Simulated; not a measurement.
# NiSe (Sederholmite) under changes of volume

One of the cells (15.545 Å³/atom); the others are scaled copies at fixed shape and fractional positions:

```
Se Ni
1.0
     3.66130    0.00000    0.00000
    -1.83065    3.17078    0.00000
     0.00000    0.00000    5.35620
Se Ni
2 2
Direct
  0.66667 0.33333 0.75000
  0.33333 0.66667 0.25000
  0.00000 0.00000 0.50000
  0.00000 0.00000 0.00000
```

| Quantity | Value |
| --- | --- |
| Program | unnamed code |
| Functional | PBEsol |
| Potentials or basis | built-in PAW |
| Cutoff | 420 eV (not typed: the program's choice for these potentials) |
| k mesh | 8 × 8 × 5 |
| Occupations | fermi-dirac, width 0.05 eV |
| Spin | non-collinear spin, ferromagnetic start, spin-orbit coupling |
| Starting moments | [[0.0, 0.0, 0.0], [0.0, 0.0, 0.0], [0.0, 0.0, 1.0], [0.0, 0.0, 1.0]] μB |

```csv
volume (Å³/atom),energy over the lowest point (meV/atom),pressure (GPa)
14.613,0.00,1.4
14.923,0.05,-1.4
15.234,?,?
15.545,15.39,-6.3
15.856,29.53,-8.3
16.167,47.32,-10.0
16.478,68.34,-11.6
```

What does the run at 15.234 Å³/atom give?

Energy over the lowest point 5.39 meV/atom; pressure -4.0 GPa.

Worked out: A Birch-Murnaghan fit of order 3 (a polynomial in V^(-2/3)) to the other rows has its minimum at 14.76 Å³/atom with B0 = V·E''(V) = 138 GPa and B' = 4.9 at fixed shape and positions, which overstates the stiffness. It gives 5.38 meV/atom at 15.234 Å³/atom, against the run's 5.39, and -dE/dV = -4.0 GPa, against -4.0.

Energies are extrapolated to zero smearing.

Caveats: the PAW data sets come from PBE, with cores solved anew for the run's functional, which leaves a small shift of forces and pressure; the starting moments weren't kept; the thresholds are loose for stress.

Run times: 7 timed runs behind this (PBEsol single point with spin-orbit coupling; inputs of 4 atoms) needed 70 to 96 s of wall time each (median 81 s), on 2 threads of Intel Xeon at 2.5 GHz (Skylake/Cascade Lake). Launch command: `dft run input.yaml --threads 2 --pin off --max-ram 5120MiB --backend cpu --events-out ev --progress --plain --runs-dir out`. The hosts were shared with other jobs. The program was a development build.
